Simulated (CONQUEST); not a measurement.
**W2C: single point with PBE**

W2C:

```
CELL_PARAMETERS angstrom
3.07005 0.00000 0.00000
0.00000 4.67843 0.00000
0.00000 0.00000 5.31748
ATOMIC_POSITIONS crystal
W 0.00000 0.25367 0.33333
W 0.50000 0.25367 0.83333
W 0.00000 0.74633 0.66667
W 0.50000 0.74633 0.16667
C 0.00000 0.00000 0.00000
C 0.50000 0.00000 0.50000
```

The cell comes from a database or a generator and needn't be the stable form of this composition.

* Program: CONQUEST 1.3
* Task: single point
* Functional: PBE
* Potentials or basis: PseudoDojo NC PBE, DZP, grid cutoff 120 Ha
* k mesh: 9 × 6 × 5
* Occupations: fermi-dirac, width 0.05 eV
* Spin: no spin polarisation
* Solver: diagonalisation
* SCF tolerance: 1e-06

The pressure is 3.4 GPa, the largest force is 0.399 eV/Å and the band gap on the k mesh is none (metal or under the smearing width). The mulliken charges are W +0.62; C -1.24 e.

Forces in eV/Å, atoms in the order of the input:
```
W    0.000  0.398 -0.017
W    0.000  0.398 -0.017
W    0.000 -0.398  0.017
W    0.000 -0.398  0.017
C    0.000  0.000  0.000
C    0.000  0.000  0.000
```

Stress tensor (GPa, compression positive):
```
3.35 0.00 0.00
0.00 3.42 0.07
0.00 0.07 3.30
```

Levels at points of the mesh, in eV from the Fermi level:
```csv
k point,band 30,band 31,band 32,band 33,band 34,band 35
"(0.00, 0.00, 0.00)",-1.37,-1.37,-1.09,-1.09,0.59,0.59
"(0.00, 0.50, 0.00)",-2.33,-2.33,-0.47,0.37,1.00,1.00
```

It took 3.2 min on 1 thread of Intel(R) Xeon(R) Platinum 8375C CPU @ 2.90GHz (Ice Lake), with other jobs on the host, peak memory 1.5 GiB.

Caveat: Mulliken charges move with the basis; the box holds several primitive cells, so bands are folded and the points are those of the box's own zone; the basis of atomic orbitals isn't converged, which shifts pressures, moduli and gaps. Spin-orbit coupling is left out, which matters for the levels of W.
